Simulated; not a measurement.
## K$_{2}$S under several functionals and dispersion corrections (calculated)

Starting cell:

```
K S
1.0
     2.53863   -4.39951    0.00000
     2.53863    4.39951    0.00000
     0.00000    0.00000    6.53047
K S
4 2
Cartesian
  2.5386 1.4669 1.6326
  2.5386 -1.4669 4.8979
  0.0000 0.0000 0.0000
  0.0000 0.0000 3.2652
  2.5386 -1.4656 1.6326
  2.5386 1.4656 4.8979
```

Plane waves and PAW, scalar-relativistic (no spin–orbit coupling), 6×6×4 k-mesh. No spin polarisation. In the setting of the table the starting cell (space group Cmcm) has 5.079 × 5.079 × 6.530 Å, angles 90.0 / 90.0 / 120.0°. Each functional was followed to zero pressure with shape and atoms relaxed, then fitted over four more volumes within ±4 % of it.

(1) Order the functionals by equilibrium volume, smallest first.
A. PBEsol
B. r2SCAN
C. rPW86-PBE + rVV10

(2) What are the cells and stiffnesses?

Answers

(1) A (27.72 Å³/atom), C (28.22 Å³/atom), B (28.38 Å³/atom).

(2) 
```csv
functional,V0 (Å³/atom),cell,B0 (GPa),B′ from the pressures,gap on the mesh,cutoff (eV)
r2SCAN,28.38,"5.272 × 5.272 × 7.070 Å, angles 90.0 / 90.0 / 120.0°",20,–,2.79 eV,500
PBEsol,27.72,"5.215 × 5.215 × 7.063 Å, angles 90.0 / 90.0 / 120.0°",19,–,2.18 eV,420
rPW86-PBE + rVV10,28.22,"5.272 × 5.272 × 7.031 Å, angles 90.0 / 90.0 / 120.0°",21,–,1.99 eV,420
```

The volumes span 2.4 %, from PBEsol to r2SCAN. The stiffness doesn't follow the volume steadily: stiffest rPW86-PBE + rVV10 (21 GPa at 28.22 Å³/atom), softest PBEsol (19 GPa at 27.72 Å³/atom), yet rPW86-PBE + rVV10 is stiffer than PBEsol in a larger cell (21 against 19 GPa). B′ is left blank where a third-order fit to these five points leaves it in doubt.

Caveats: gaps at these levels are rough, and mostly too small.

Points behind the fit for r2SCAN:

```csv
V (Å³/atom),E − Emin (meV/atom),P (GPa)
27.221,3.20,0.93
27.788,0.80,0.47
28.355,0.00,-0.01
28.922,0.60,-0.36
29.489,2.47,-0.69
```

All three functionals describe K$_2$S as a soft, gapped ionic solid. Its low stiffness follows from large, singly charged K⁺ ions and polarisable S²⁻ ions, which give weaker electrostatic cohesion per volume than small or multivalent ions would. The volume differences are directional: r2SCAN and rPW86-PBE + rVV10 give the same basal lattice parameter and differ along c, whereas PBEsol is smaller than r2SCAN mainly in the basal plane. The bulk moduli are too close to support a ranking of bond strength.

The gap separates mainly S 3p valence states from conduction states with substantial K character. It does not follow volume alone, and the larger r2SCAN value probably reflects its orbital-dependent exchange-correlation potential.

The atomic arrangement is close to the Ni$_2$In type, a dense form associated with compressed alkali sulfides, whereas K$_2$S at ambient conditions is antifluorite. The volumes and moduli therefore should not be judged against ambient measurements, and relaxation to zero pressure does not establish this polymorph as the ground state.

Run times: 18 of the runs behind this (inputs of 6 atoms) took 5.1 to 26 s of wall time each (median 12 s), on 4 threads of Arm Neoverse V1. Among them: PBEsol fixed-volume relaxation (6 runs), 5.1 to 13 s each; r2SCAN fixed-volume relaxation (6 runs), 11 to 26 s each. Launch command: `dft run input.yaml --threads 4 --pin off --max-ram 8192MiB --backend cpu --events-out ev --progress --plain --runs-dir out`. The times give a sense of scale, and aren't a controlled comparison. The hosts were shared, and the program was a development build.
